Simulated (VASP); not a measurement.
Write the native input for VASP 6.6.1 that does the following.

```
Task                   : single point
Functional             : PBEsol
Potentials or basis    : VASP PAW PBE potentials, release 64 (La, F)
Cutoff                 : 520 eV
k mesh                 : 6 × 6 × 4
Occupations            : gaussian, width 0.5 eV
Spin                   : no spin polarisation
Further INCAR settings : ALGO = Normal; EDIFF = 1e-06
```

The structure of LaF3 lies in POSCAR:

```
LaF3
1.0
    4.1229700000      0.0000000000      0.0000000000
   -2.0614800000      3.5705900000      0.0000000000
    0.0000000000      0.0000000000      7.2808500000
La F
2 6
Direct
    0.6666700000      0.3333300000      0.7500000000
    0.3333300000      0.6666700000      0.2500000000
    0.3333300000      0.6666700000      0.9200300000
    0.6666700000      0.3333300000      0.4200300000
    0.0000000000      0.0000000000      0.2500000000
    0.0000000000      0.0000000000      0.7500000000
    0.3333300000      0.6666700000      0.5799700000
    0.6666700000      0.3333300000      0.0799700000
```

Measurements of this composition are mostly on another form, of space group No. 165.

One way to write it, as run:

INCAR

```
SYSTEM = LaF3
ALGO = Normal
EDIFF = 1E-6
ENCUT = 520
GGA = PS
ISIF = 2
ISMEAR = 0
LASPH = .True.
LCHARG = .False.
LREAL = .False.
LWAVE = .False.
NELM = 100
PREC = Accurate
SIGMA = 0.5
```

KPOINTS

```
k-points
0
Gamma
  6 6 4
  0 0 0
```

Potentials or basis: VASP PAW PBE potentials, release 64 (La, F).

Command:

```bash
$ cat potpaw_PBE.64/La/POTCAR potpaw_PBE.64/F/POTCAR > POTCAR
$ mpirun -np 1 vasp_std > vasp.out
```

It gave:

| Quantity | Value |
| --- | --- |
| Pressure | 0.0 GPa |
| Band gap on the k mesh | 6.19 eV, indirect (least direct gap 6.29 eV) |

Caveat: the PAW data sets were made with another functional, which shifts forces and pressure a little; spin-orbit coupling is left out, which moves the levels of the heavy elements.

It took 2.2 min on 1 thread of Intel(R) Xeon(R) 6975P-C (Granite Rapids) (shared host), peak memory 0.3 GiB.
